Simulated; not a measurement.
# Phonons of LaSe (rocksalt structure)

The computed numbers are results of PBEsol, scalar-relativistic (no spin polarisation) in a plane-wave PAW code at 420 eV, Gaussian smearing of 0.15 eV.

```
La Se
1.0
     0.00000    3.00972    3.00972
     3.00972    0.00000    3.00972
     3.00972    3.00972    0.00000
La Se
1 1
Direct
  0.50000 0.50000 0.50000
  0.00000 0.00000 0.00000
```

The start was a prototype's sites filled with these elements; the Crystallography Open Database holds the compound in this structure.

Force constants come from finite displacements in a 2×2×2 supercell (the unit cell's 10×10×10 k-mesh, folded to it); the long-range dipole term is not included. Points in reciprocal vectors of this cell: Γ = (0.000, 0.000, 0.000), X = (0.500, 0.000, 0.500), U = (0.625, 0.250, 0.625), K = (0.375, 0.375, 0.750), L = (0.500, 0.500, 0.500), W = (0.500, 0.250, 0.750).

**Question.** Is the structure dynamically stable along this path, and where does the spectrum end?

**Answer.** Yes: no branch is imaginary beyond numerical noise. The highest frequency is 187 cm⁻¹, at Γ. Points that don't fit the supercell are interpolated.

Frequencies at the named points (cm⁻¹, imaginary ones negative):
```tsv
point	ω (cm⁻¹)
Γ	0 0 0 187 187 187
X	66 66 73 174 176 176
U	68 86 89 166 167 176
K	68 86 89 166 167 176
L	95 107 107 154 154 161
W	68 68 113 150 176 176
```

**Question.** What does the harmonic approximation give for the vibrational free energy, entropy and heat capacity?

**Answer.** Zero-point energy 23.1 meV/atom.
```
T (K)  F_vib (meV/atom)  S (J/K per mole of atoms)  C_V (J/K per mole of atoms)
  100              16.6                       16.0                         18.9
  200              -8.3                       30.8                         23.2
  300             -45.5                       40.4                         24.1
  400             -91.1                       47.4                         24.5
  500            -143.2                       52.9                         24.6
  600            -200.4                       57.4                         24.7
  700            -261.9                       61.2                         24.8
  800            -327.1                       64.5                         24.8
  900            -395.5                       67.4                         24.8
 1000            -466.7                       70.1                         24.9
```

The highest mode, 187 cm⁻¹, is worth 270 K. At 300 K the heat capacity has reached 97 % of the classical limit 3R = 24.9 J/K per mole of atoms, since all modes lie under k_BT.

The crystal is a metal or nearly so; low and unstable modes depend on mesh and smearing.

Cost: 41 s on 4 threads of Intel(R) Xeon(R) Platinum 8488C (Sapphire Rapids), with other jobs on the host, peak memory 2.2 GiB.

Scalar-relativistic only: spin–orbit splittings of the heavy atoms' levels are missing.
